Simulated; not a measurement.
Tl2S, DFT, PBE, PAW with the program's default frozen-core files, scalar-relativistic, run on 4 threads of Arm Neoverse V2 on a shared host.

The geometry is COD entry 9012278, unchecked; take it as a test cell.

Command: `dft run input.yaml --threads 4 --pin off --max-ram 6144MiB --backend cpu --events-out ev --progress --plain --runs-dir out`

```yaml
crystal:
  lattice:
    - [4.05, 0.0, 0.0]
    - [-2.025, 3.5074028853, 0.0]
    - [0.0, 0.0, 6.0633333333]
  atoms:
    - { symbol: Tl, position: [0.3333333333, 0.6666666667, 0.7258] }
    - { symbol: Tl, position: [0.6666666667, 0.3333333333, 0.2742] }
    - { symbol: S, position: [0.0, 0.0, 0.0] }
kpoints:
  mp_grid: { grid: [6, 6, 4] }
scf:
  occupations: { method: fermi_dirac, width: 0.02 }
hamiltonian:
  xc: pbe
  pseudopotentials: { kind: paw }
output:
  forces: true
neb:
  images: 3
  f_tol: 0.05
  max_iterations: 40
  relax_end_points: true
  final_atoms:
    - { symbol: Tl, position: [0.3333333333, 1.6666666667, 0.7258] }
    - { symbol: Tl, position: [0.6666666667, 0.3333333333, 0.2742] }
    - { symbol: S, position: [0.0, 1.0, 0.0] }
```

Problem. How large is the problem that the program sets up?

Solution. 76 irreducible k-points, 1689 plane waves at Γ, 20 bands.

Problem. Estimate the wall time and the peak memory.

Solution. 4.6 min of wall time for 577 SCF iterations, with a peak of 0.83 GiB. Times on shared machines scatter by tens of per cent.
